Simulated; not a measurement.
# Band structure of HgBr

```xyz
4
Lattice="-2.3715 2.3715 5.6432 2.3715 -2.3715 5.6432 2.3715 2.3715 -5.6432" Properties=species:S:1:pos:R:3 pbc="T T T"
Hg    0.0000    0.0000    9.9880
Hg    0.0000    0.0000    1.2984
Br    0.0000    0.0000    7.4095
Br    0.0000    0.0000    3.8769
```

Atom numbers follow the list: Hg1, Hg2, Br3, Br4.

Structure from Materials Project entry mp-23177 (possibly hypothetical), not relaxed further.

No spin–orbit coupling, which matters for the heavy atoms here.

Computed with DFT, r2SCAN, all-electron LAPW, scalar-relativistic.

Numerical set-up: a Γ-centred 7×7×7 k mesh, Fermi–Dirac smearing of 0.01 eV, basis error target 0.5 meV/atom, no spin polarisation.

Points in fractions of the reciprocal vectors of this cell: Γ (0, 0, 0), X (0, 0, 0.5), P (0.25, 0.25, 0.25), N (0, 0.5, 0), M (0.5, 0.5, -0.5), S (0.294, 0.706, -0.294), S0 (-0.294, 0.294, 0.294). The path joins them by straight lines in the order Γ–X–P–N–Γ–M–S–S0–Γ; legs that retrace an earlier one aren't tabulated. Energies are in eV from the top of the valence band.

(1) Metal or insulator at this level of theory?

(2) Tabulate bands 65 to 72, counted from the lowest band of the run, along the path.

## Answers

(1) An insulator or semiconductor: gap 2.41 eV, indirect from N (0, 0.5, 0) to the line Γ–M (0.5, 0.5, -0.5).

(2) 
```json
{"k (1/Å)": "0.00", "point": "Γ", "band 65": "-2.53", "band 66": "-1.55", "band 67": "-1.55", "band 68": "-1.06", "band 69": "-1.06", "band 70": "3.47", "band 71": "6.28", "band 72": "6.28"}
{"k (1/Å)": "0.13", "point": "", "band 65": "-2.51", "band 66": "-1.58", "band 67": "-1.37", "band 68": "-1.08", "band 69": "-0.87", "band 70": "3.50", "band 71": "5.77", "band 72": "6.10"}
{"k (1/Å)": "0.27", "point": "", "band 65": "-2.43", "band 66": "-1.66", "band 67": "-1.12", "band 68": "-0.99", "band 69": "-0.54", "band 70": "3.59", "band 71": "5.10", "band 72": "5.75"}
{"k (1/Å)": "0.40", "point": "", "band 65": "-2.29", "band 66": "-1.77", "band 67": "-1.18", "band 68": "-0.66", "band 69": "-0.47", "band 70": "3.70", "band 71": "4.87", "band 72": "5.44"}
{"k (1/Å)": "0.54", "point": "", "band 65": "-2.17", "band 66": "-1.90", "band 67": "-1.27", "band 68": "-0.76", "band 69": "-0.51", "band 70": "3.74", "band 71": "5.19", "band 72": "5.24"}
{"k (1/Å)": "0.67", "point": "", "band 65": "-2.18", "band 66": "-2.01", "band 67": "-1.35", "band 68": "-1.17", "band 69": "-0.63", "band 70": "3.63", "band 71": "5.13", "band 72": "5.76"}
{"k (1/Å)": "0.80", "point": "", "band 65": "-2.45", "band 66": "-2.09", "band 67": "-1.41", "band 68": "-1.35", "band 69": "-0.90", "band 70": "3.48", "band 71": "5.08", "band 72": "6.17"}
{"k (1/Å)": "0.94", "point": "X", "band 65": "-2.31", "band 66": "-2.12", "band 67": "-1.44", "band 68": "-1.38", "band 69": "-1.07", "band 70": "3.42", "band 71": "5.07", "band 72": "6.29"}
{"k (1/Å)": "0.98", "point": "", "band 65": "-2.34", "band 66": "-2.13", "band 67": "-1.43", "band 68": "-1.34", "band 69": "-1.07", "band 70": "3.38", "band 71": "5.08", "band 72": "6.27"}
{"k (1/Å)": "1.02", "point": "", "band 65": "-2.42", "band 66": "-2.16", "band 67": "-1.41", "band 68": "-1.23", "band 69": "-1.08", "band 70": "3.27", "band 71": "5.12", "band 72": "6.20"}
{"k (1/Å)": "1.06", "point": "", "band 65": "-2.51", "band 66": "-2.20", "band 67": "-1.38", "band 68": "-1.10", "band 69": "-1.08", "band 70": "3.11", "band 71": "5.17", "band 72": "6.10"}
{"k (1/Å)": "1.10", "point": "", "band 65": "-2.61", "band 66": "-2.26", "band 67": "-1.34", "band 68": "-1.12", "band 69": "-0.93", "band 70": "2.94", "band 71": "5.25", "band 72": "5.97"}
{"k (1/Å)": "1.14", "point": "", "band 65": "-2.58", "band 66": "-2.32", "band 67": "-1.30", "band 68": "-1.15", "band 69": "-0.80", "band 70": "2.79", "band 71": "5.34", "band 72": "5.84"}
{"k (1/Å)": "1.18", "point": "", "band 65": "-2.52", "band 66": "-2.39", "band 67": "-1.26", "band 68": "-1.18", "band 69": "-0.71", "band 70": "2.68", "band 71": "5.45", "band 72": "5.70"}
{"k (1/Å)": "1.22", "point": "P", "band 65": "-2.46", "band 66": "-2.46", "band 67": "-1.22", "band 68": "-1.22", "band 69": "-0.68", "band 70": "2.64", "band 71": "5.57", "band 72": "5.57"}
{"k (1/Å)": "1.31", "point": "", "band 65": "-2.39", "band 66": "-2.31", "band 67": "-1.18", "band 68": "-1.17", "band 69": "-0.67", "band 70": "2.67", "band 71": "5.51", "band 72": "5.56"}
{"k (1/Å)": "1.40", "point": "", "band 65": "-2.24", "band 66": "-2.05", "band 67": "-1.07", "band 68": "-1.05", "band 69": "-0.63", "band 70": "2.73", "band 71": "5.31", "band 72": "5.51"}
{"k (1/Å)": "1.50", "point": "", "band 65": "-2.02", "band 66": "-1.78", "band 67": "-0.95", "band 68": "-0.94", "band 69": "-0.51", "band 70": "2.84", "band 71": "5.01", "band 72": "5.46"}
{"k (1/Å)": "1.59", "point": "", "band 65": "-1.76", "band 66": "-1.51", "band 67": "-0.91", "band 68": "-0.85", "band 69": "-0.33", "band 70": "2.98", "band 71": "4.67", "band 72": "5.44"}
{"k (1/Å)": "1.69", "point": "", "band 65": "-1.49", "band 66": "-1.27", "band 67": "-0.90", "band 68": "-0.82", "band 69": "-0.15", "band 70": "3.13", "band 71": "4.34", "band 72": "5.46"}
{"k (1/Å)": "1.78", "point": "", "band 65": "-1.23", "band 66": "-1.08", "band 67": "-0.92", "band 68": "-0.87", "band 69": "-0.04", "band 70": "3.25", "band 71": "4.12", "band 72": "5.57"}
{"k (1/Å)": "1.88", "point": "N", "band 65": "-1.06", "band 66": "-0.99", "band 67": "-0.97", "band 68": "-0.95", "band 69": "0.00", "band 70": "3.30", "band 71": "4.04", "band 72": "5.73"}
{"k (1/Å)": "1.98", "point": "", "band 65": "-1.16", "band 66": "-1.12", "band 67": "-0.93", "band 68": "-0.90", "band 69": "-0.01", "band 70": "3.26", "band 71": "4.08", "band 72": "5.73"}
{"k (1/Å)": "2.08", "point": "", "band 65": "-1.41", "band 66": "-1.22", "band 67": "-0.92", "band 68": "-0.91", "band 69": "-0.06", "band 70": "3.22", "band 71": "4.22", "band 72": "5.75"}
{"k (1/Å)": "2.19", "point": "", "band 65": "-1.67", "band 66": "-1.32", "band 67": "-1.03", "band 68": "-0.92", "band 69": "-0.21", "band 70": "3.23", "band 71": "4.49", "band 72": "5.82"}
{"k (1/Å)": "2.29", "point": "", "band 65": "-1.93", "band 66": "-1.42", "band 67": "-1.19", "band 68": "-0.96", "band 69": "-0.45", "band 70": "3.30", "band 71": "4.89", "band 72": "5.95"}
{"k (1/Å)": "2.39", "point": "", "band 65": "-2.16", "band 66": "-1.49", "band 67": "-1.35", "band 68": "-1.01", "band 69": "-0.73", "band 70": "3.39", "band 71": "5.40", "band 72": "6.10"}
{"k (1/Å)": "2.49", "point": "", "band 65": "-2.36", "band 66": "-1.53", "band 67": "-1.49", "band 68": "-1.05", "band 69": "-0.97", "band 70": "3.45", "band 71": "5.96", "band 72": "6.23"}
{"k (1/Å)": "2.60", "point": "Γ", "band 65": "-2.53", "band 66": "-1.55", "band 67": "-1.55", "band 68": "-1.06", "band 69": "-1.06", "band 70": "3.47", "band 71": "6.28", "band 72": "6.28"}
{"k (1/Å)": "2.68", "point": "", "band 65": "-2.10", "band 66": "-1.58", "band 67": "-1.58", "band 68": "-1.05", "band 69": "-1.05", "band 70": "3.33", "band 71": "6.33", "band 72": "6.33"}
{"k (1/Å)": "2.75", "point": "", "band 65": "-1.65", "band 66": "-1.65", "band 67": "-1.57", "band 68": "-1.00", "band 69": "-1.00", "band 70": "2.99", "band 71": "6.47", "band 72": "6.47"}
{"k (1/Å)": "2.83", "point": "", "band 65": "-1.74", "band 66": "-1.74", "band 67": "-1.06", "band 68": "-0.95", "band 69": "-0.95", "band 70": "2.63", "band 71": "6.69", "band 72": "6.69"}
{"k (1/Å)": "2.91", "point": "", "band 65": "-1.83", "band 66": "-1.83", "band 67": "-0.90", "band 68": "-0.90", "band 69": "-0.67", "band 70": "2.41", "band 71": "6.97", "band 72": "6.97"}
{"k (1/Å)": "2.99", "point": "", "band 65": "-1.91", "band 66": "-1.91", "band 67": "-0.86", "band 68": "-0.86", "band 69": "-0.51", "band 70": "2.47", "band 71": "6.86", "band 72": "7.09"}
{"k (1/Å)": "3.07", "point": "", "band 65": "-1.97", "band 66": "-1.97", "band 67": "-0.83", "band 68": "-0.83", "band 69": "-0.54", "band 70": "2.72", "band 71": "6.36", "band 72": "7.04"}
{"k (1/Å)": "3.15", "point": "M", "band 65": "-1.99", "band 66": "-1.99", "band 67": "-0.82", "band 68": "-0.82", "band 69": "-0.57", "band 70": "2.86", "band 71": "6.14", "band 72": "7.02"}
{"k (1/Å)": "3.23", "point": "", "band 65": "-1.97", "band 66": "-1.96", "band 67": "-0.82", "band 68": "-0.79", "band 69": "-0.57", "band 70": "2.89", "band 71": "6.15", "band 72": "6.90"}
{"k (1/Å)": "3.31", "point": "", "band 65": "-1.91", "band 66": "-1.91", "band 67": "-0.80", "band 68": "-0.71", "band 69": "-0.57", "band 70": "2.97", "band 71": "6.18", "band 72": "6.60"}
{"k (1/Å)": "3.39", "point": "", "band 65": "-1.83", "band 66": "-1.82", "band 67": "-0.79", "band 68": "-0.61", "band 69": "-0.55", "band 70": "3.10", "band 71": "6.03", "band 72": "6.40"}
{"k (1/Å)": "3.46", "point": "", "band 65": "-1.76", "band 66": "-1.70", "band 67": "-0.77", "band 68": "-0.52", "band 69": "-0.52", "band 70": "3.27", "band 71": "5.58", "band 72": "6.48"}
{"k (1/Å)": "3.54", "point": "", "band 65": "-1.72", "band 66": "-1.57", "band 67": "-0.76", "band 68": "-0.45", "band 69": "-0.45", "band 70": "3.47", "band 71": "5.11", "band 72": "6.51"}
{"k (1/Å)": "3.62", "point": "", "band 65": "-1.72", "band 66": "-1.43", "band 67": "-0.77", "band 68": "-0.41", "band 69": "-0.35", "band 70": "3.67", "band 71": "4.68", "band 72": "6.21"}
{"k (1/Å)": "3.70", "point": "S", "band 65": "-1.77", "band 66": "-1.29", "band 67": "-0.80", "band 68": "-0.41", "band 69": "-0.23", "band 70": "3.84", "band 71": "4.30", "band 72": "5.94"}
{"k (1/Å)": "3.78", "point": "", "band 65": "-1.68", "band 66": "-1.23", "band 67": "-0.83", "band 68": "-0.47", "band 69": "-0.15", "band 70": "3.74", "band 71": "4.19", "band 72": "5.84"}
{"k (1/Å)": "3.87", "point": "", "band 65": "-1.43", "band 66": "-1.15", "band 67": "-0.88", "band 68": "-0.62", "band 69": "-0.06", "band 70": "3.49", "band 71": "4.10", "band 72": "5.77"}
{"k (1/Å)": "3.96", "point": "", "band 65": "-1.13", "band 66": "-1.07", "band 67": "-0.94", "band 68": "-0.84", "band 69": "-0.01", "band 70": "3.32", "band 71": "4.04", "band 72": "5.73"}
{"k (1/Å)": "4.04", "point": "", "band 65": "-1.13", "band 66": "-1.07", "band 67": "-0.94", "band 68": "-0.84", "band 69": "-0.01", "band 70": "3.32", "band 71": "4.04", "band 72": "5.73"}
{"k (1/Å)": "4.13", "point": "", "band 65": "-1.43", "band 66": "-1.15", "band 67": "-0.88", "band 68": "-0.62", "band 69": "-0.06", "band 70": "3.49", "band 71": "4.10", "band 72": "5.77"}
{"k (1/Å)": "4.22", "point": "", "band 65": "-1.68", "band 66": "-1.23", "band 67": "-0.83", "band 68": "-0.47", "band 69": "-0.15", "band 70": "3.74", "band 71": "4.19", "band 72": "5.84"}
{"k (1/Å)": "4.30", "point": "S0", "band 65": "-1.77", "band 66": "-1.29", "band 67": "-0.80", "band 68": "-0.41", "band 69": "-0.23", "band 70": "3.84", "band 71": "4.30", "band 72": "5.94"}
{"k (1/Å)": "4.41", "point": "", "band 65": "-1.89", "band 66": "-1.12", "band 67": "-0.89", "band 68": "-0.48", "band 69": "-0.07", "band 70": "3.92", "band 71": "3.94", "band 72": "5.67"}
{"k (1/Å)": "4.52", "point": "", "band 65": "-2.05", "band 66": "-1.01", "band 67": "-1.01", "band 68": "-0.61", "band 69": "0.00", "band 70": "3.81", "band 71": "3.88", "band 72": "5.55"}
{"k (1/Å)": "4.64", "point": "", "band 65": "-2.21", "band 66": "-1.16", "band 67": "-0.97", "band 68": "-0.80", "band 69": "-0.10", "band 70": "3.76", "band 71": "4.00", "band 72": "5.58"}
{"k (1/Å)": "4.75", "point": "", "band 65": "-2.35", "band 66": "-1.31", "band 67": "-1.03", "band 68": "-0.97", "band 69": "-0.34", "band 70": "3.64", "band 71": "4.47", "band 72": "5.75"}
{"k (1/Å)": "4.86", "point": "", "band 65": "-2.47", "band 66": "-1.43", "band 67": "-1.26", "band 68": "-1.01", "band 69": "-0.66", "band 70": "3.55", "band 71": "5.12", "band 72": "5.98"}
{"k (1/Å)": "4.97", "point": "", "band 65": "-2.52", "band 66": "-1.52", "band 67": "-1.46", "band 68": "-1.05", "band 69": "-0.94", "band 70": "3.49", "band 71": "5.84", "band 72": "6.19"}
{"k (1/Å)": "5.08", "point": "Γ", "band 65": "-2.53", "band 66": "-1.55", "band 67": "-1.55", "band 68": "-1.06", "band 69": "-1.06", "band 70": "3.47", "band 71": "6.28", "band 72": "6.28"}
```

Cost: the run behind this (4 atoms in its input) took 6.5 min of wall time on one thread of Arm Neoverse V1, with a peak memory of 1.1 GiB. Launch command: `dft run input.yaml --threads 1 --pin off --max-ram 4096MiB --backend cpu --events-out ev --progress --plain --runs-dir out`. The host was shared with other jobs. The program was a development build.
